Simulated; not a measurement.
**One structure, 3 elements: CaB6, SrB6, BaB6**

Plane-wave DFT with scalar-relativistic PAW potentials, cutoff 420 eV, Γ-centred meshes chosen by cell and gap, Gaussian smearing with energies taken to zero width. Every cell was relaxed (cell and atoms) in a run of its own, within the symmetry of its start. Functional: PBE.

All members share space group Pm-3m and the same sites; only the element on one set of sites changes (Ca, Sr, Ba). Members needn't be the stable form of their composition. Energies over the elements, where given, are against the elements' standard states in the same functional (H₂, N₂, O₂ and halogens uncorrected, Hg as a solid). The first member:

Space group Pm-3m (No. 221). a = 4.148 Å, b = 4.148 Å, c = 4.148 Å, α = 90.00°, β = 90.00°, γ = 90.00°
```tsv
atom	site	symmetry	x	y	z
Ca	1b	m-3m	0.5000	0.5000	0.5000
B	6e	4m.m	0.0000	0.0000	0.2982
```

| compound | V (Å³/atom) | a (Å) | gap on mesh (eV) | energy over elements (eV/atom) |
| --- | --- | --- | --- | --- |
| CaB6 | 10.19 | 4.148 | 0.07 | -0.409 |
| BaB6 | 11.12 | 4.269 | 0.00 | -0.432 |

**Question.** Predict the member with Sr.

**Answer.** V (Å³/atom) 10.56, a (Å) 4.197, gap on mesh (eV) 0.06, energy over elements (eV/atom) -0.453. Interpolating linearly in period between Ca and Ba would give 10.66 Å³/atom (0.9 % too large), with -0.421 eV/atom over the elements. Over the whole series the volume grows at each step down the group; none has a gap that these meshes resolve (gaps under about 0.1 eV aren't resolved; a zero can be real, or an error of the semilocal functional, which closes small gaps); binding against the elements is strongest for Sr.

Spin-orbit coupling is left out, which matters for the bands of heavy elements.

Time and hardware: 7 timed runs behind this took 0.82 to 18 s of wall time each (median 4 s), on 1 to 8 threads of Arm Neoverse V2 or Intel Xeon Platinum 8375C (Ice Lake), where recorded. Launch command of the longest: `dft run input.yaml --threads 1 --pin off --max-ram 2560MiB --backend cpu --events-out ev --progress --plain --runs-dir out`. Some hosts were shared with other jobs. The program was a development build.
